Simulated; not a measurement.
# SnSi53: the cost of one run

Program: an electronic-structure code. Level of theory: DFT PBE, scalar-relativistic, plane waves, PAW. These are calculated values, not measurements.

4 further runs of the same task are left out: 4 set aside as unsound or not needed. Runs told in other sessions of the task aren't counted.

## (1) Starting point

The cell holds 54 atoms (Si53Sn): a = 11.604 Å, b = 11.604 Å, c = 11.604 Å, α = 60.00°, β = 60.00°, γ = 60.00°.

The coordinates of this cell stand in the input of its own run.

The host was relaxed before at PBE: a = 5.470 Å, b = 5.470 Å, c = 5.470 Å, α = 90.00°, β = 90.00°, γ = 90.00° (conventional cell), 20.459 Å³/atom.

Places, in fractions of the supercell: Sn in place of Si at (0.583, 0.250, 0.583). The start keeps the symmetry of the ideal site.

Earlier runs gave the host's free energy in this supercell, -34333.112 eV, the gap of its unit cell over the zone, 0.61 eV.

## (2) Charge 0, atoms relaxed

The input, input.yaml:

```yaml
crystal:
  lattice:
    - [0.0, 8.2051404892, -8.2051404892]
    - [8.2051404892, 8.2051404892, 0.0]
    - [8.2051404892, 0.0, -8.2051404892]
  atoms:
    - { symbol: Sn, position: [0.5833333333, 0.25, 0.5833333333] }
    - { symbol: Si, position: [0.5833333333, 0.5833333333, 0.5833333333] }
    - { symbol: Si, position: [0.5833333333, 0.9166666667, 0.5833333333] }
    - { symbol: Si, position: [0.25, 0.25, 0.5833333333] }
    - { symbol: Si, position: [0.25, 0.5833333333, 0.5833333333] }
    - { symbol: Si, position: [0.25, 0.9166666667, 0.5833333333] }
    - { symbol: Si, position: [0.9166666667, 0.25, 0.5833333333] }
    - { symbol: Si, position: [0.9166666667, 0.5833333333, 0.5833333333] }
    - { symbol: Si, position: [0.9166666667, 0.9166666667, 0.5833333333] }
    - { symbol: Si, position: [0.5833333333, 0.25, 0.25] }
    - { symbol: Si, position: [0.5833333333, 0.5833333333, 0.25] }
    - { symbol: Si, position: [0.5833333333, 0.9166666667, 0.25] }
    - { symbol: Si, position: [0.25, 0.25, 0.25] }
    - { symbol: Si, position: [0.25, 0.5833333333, 0.25] }
    - { symbol: Si, position: [0.25, 0.9166666667, 0.25] }
    - { symbol: Si, position: [0.9166666667, 0.25, 0.25] }
    - { symbol: Si, position: [0.9166666667, 0.5833333333, 0.25] }
    - { symbol: Si, position: [0.9166666667, 0.9166666667, 0.25] }
    - { symbol: Si, position: [0.5833333333, 0.25, 0.9166666667] }
    - { symbol: Si, position: [0.5833333333, 0.5833333333, 0.9166666667] }
    - { symbol: Si, position: [0.5833333333, 0.9166666667, 0.9166666667] }
    - { symbol: Si, position: [0.25, 0.25, 0.9166666667] }
    - { symbol: Si, position: [0.25, 0.5833333333, 0.9166666667] }
    - { symbol: Si, position: [0.25, 0.9166666667, 0.9166666667] }
    - { symbol: Si, position: [0.9166666667, 0.25, 0.9166666667] }
    - { symbol: Si, position: [0.9166666667, 0.5833333333, 0.9166666667] }
    - { symbol: Si, position: [0.9166666667, 0.9166666667, 0.9166666667] }
    - { symbol: Si, position: [0.6666666667, 0.3333333333, 0.6666666667] }
    - { symbol: Si, position: [0.6666666667, 0.6666666667, 0.6666666667] }
    - { symbol: Si, position: [0.6666666667, 0.0, 0.6666666667] }
    - { symbol: Si, position: [0.3333333333, 0.3333333333, 0.6666666667] }
    - { symbol: Si, position: [0.3333333333, 0.6666666667, 0.6666666667] }
    - { symbol: Si, position: [0.3333333333, 1.0, 0.6666666667] }
    - { symbol: Si, position: [1.0, 0.3333333333, 0.6666666667] }
    - { symbol: Si, position: [1.0, 0.6666666667, 0.6666666667] }
    - { symbol: Si, position: [1.0, 0.0, 0.6666666667] }
    - { symbol: Si, position: [0.6666666667, 0.3333333333, 0.3333333333] }
    - { symbol: Si, position: [0.6666666667, 0.6666666667, 0.3333333333] }
    - { symbol: Si, position: [0.6666666667, 1.0, 0.3333333333] }
    - { symbol: Si, position: [0.3333333333, 0.3333333333, 0.3333333333] }
    - { symbol: Si, position: [0.3333333333, 0.6666666667, 0.3333333333] }
    - { symbol: Si, position: [0.3333333333, 0.0, 0.3333333333] }
    - { symbol: Si, position: [1.0, 0.3333333333, 0.3333333333] }
    - { symbol: Si, position: [1.0, 0.6666666667, 0.3333333333] }
    - { symbol: Si, position: [1.0, 0.0, 0.3333333333] }
    - { symbol: Si, position: [0.6666666667, 0.3333333333, 1.0] }
    - { symbol: Si, position: [0.6666666667, 0.6666666667, 1.0] }
    - { symbol: Si, position: [0.6666666667, 0.0, 1.0] }
    - { symbol: Si, position: [0.3333333333, 0.3333333333, 1.0] }
    - { symbol: Si, position: [0.3333333333, 0.6666666667, 1.0] }
    - { symbol: Si, position: [0.3333333333, 0.0, 1.0] }
    - { symbol: Si, position: [1.0, 0.3333333333, 1.0] }
    - { symbol: Si, position: [1.0, 0.6666666667, 1.0] }
    - { symbol: Si, position: [1.0, 0.0, 1.0] }
  host:
    lattice:
      - [0.0, 2.7350468297, 2.7350468297]
      - [2.7350468297, 0.0, 2.7350468297]
      - [2.7350468297, 2.7350468297, 0.0]
    atoms:
      - { symbol: Si, position: [0.25, 0.25, 0.25] }
      - { symbol: Si, position: [0.0, 0.0, 0.0] }
basis:
  ecutwfc: 420
  xc_grid: 2
kpoints:
  mp_grid: { grid: [2, 2, 2], shift: [0.0, 0.0, 0.0] }
hamiltonian:
  xc: pbe
scf:
  occupations: { method: gaussian, width: 0.02 }
output:
  forces: true
  stress: false
  eigenvalues: true
  charged_corrections: { defect_position: [0.58333333, 0.25, 0.58333333] }
  write_density: true
  write_potential: true
  elf: true
  volumetric_format: npy
relax:
  adjacent_minimum: "off"
  f_tol: 0.03
  max_steps: 40
```

Started as:

```console
$ dft run input.yaml --threads 8 --pin off --max-ram 16384MiB --backend cpu --events-out ev --progress --plain --runs-dir out
```

What time and memory should one allow on 8 threads of AMD EPYC (Zen 3), shared host?

About 65 s, with a peak of 3.4 GiB.
